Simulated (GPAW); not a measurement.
Cu3Au (Auricupride): relaxation of cell and atoms with revPBE+D4

The system is Cu3Au (Auricupride).

```
CELL_PARAMETERS angstrom
3.74000 0.00000 0.00000
0.00000 3.74000 0.00000
0.00000 0.00000 3.74000
ATOMIC_POSITIONS crystal
Au 0.00000 0.00000 0.00000
Cu 0.50000 0.50000 0.00000
Cu 0.50000 0.00000 0.50000
Cu 0.00000 0.50000 0.50000
```

```json
{
 "Program": "GPAW 26.7.0",
 "Task": "relaxation of cell and atoms",
 "Functional": "revPBE",
 "Dispersion": "D4",
 "Potentials or basis": "the program's PAW data sets (release 1.2.1) made for this functional",
 "Cutoff": "600 eV",
 "Basis": "pw",
 "k mesh": "7 × 7 × 7",
 "Occupations": "fermi-dirac, width 0.05 eV",
 "Spin": "no spin polarisation",
 "Maxiter": "150",
 "Optimizer": "BFGS",
 "Fmax": "0.05 eV/Å",
 "Max steps": "40",
 "Convergence": "density=1e-05 forces=0.0001"
}
```

```json
{
  "Relaxed volume": "13.00 Å³/atom",
  "Relaxed cell": "a = 3.732 Å, b = 3.732 Å, c = 3.732 Å, α = 90.00°, β = 90.00°, γ = 90.00°",
  "Space group after relaxing (to 0.05 Å)": "Pm-3m (No. 221)",
  "Energy gained by relaxing": "0.1 meV/atom",
  "Ionic steps": "3",
  "Pressure after relaxing": "0.0 GPa",
  "Band gap on the k mesh": "none (metal or under the smearing width)",
  "Dispersion energy per atom": "-0.994 eV"
}
```

Step by step:
```csv
step,energy change (eV),largest force (eV/Å),pressure (GPa),volume (Å³)
1,0.0000,0.0000,-0.99,52.31
2,-0.0002,0.0000,-0.86,52.27
3,-0.0006,0.0000,0.01,51.99
```

Final structure:
```xyz
4
Lattice="3.7322 0.0000 0.0000 0.0000 3.7322 0.0000 0.0000 0.0000 3.7322" Properties=species:S:1:pos:R:3 pbc="T T T"
Au    0.0000    0.0000    0.0000
Cu    1.8661    1.8661    0.0000
Cu    1.8661    0.0000    1.8661
Cu    0.0000    1.8661    1.8661
```

Levels at points of the mesh, in eV from the Fermi level:
```csv
k point,band 20,band 21,band 22,band 23,band 24,band 25
"(0.00, 0.00, 0.00)",-1.34,-1.34,1.31,1.31,1.31,6.18
```

Run time: 84 s on 1 thread of Arm Neoverse V2, with other jobs on the host, peak memory 0.22 GiB.

Caveat: with these Cu and Au data sets, volumes or pressures lay over 1.5 % or 2 GPa off other programs in two to four cells of ten; the real-space grid changes only in steps as the cell moves; pairwise dispersion overbinds metals, which lowers pressure and volume. Spin-orbit coupling is left out, which matters for the levels of Au.
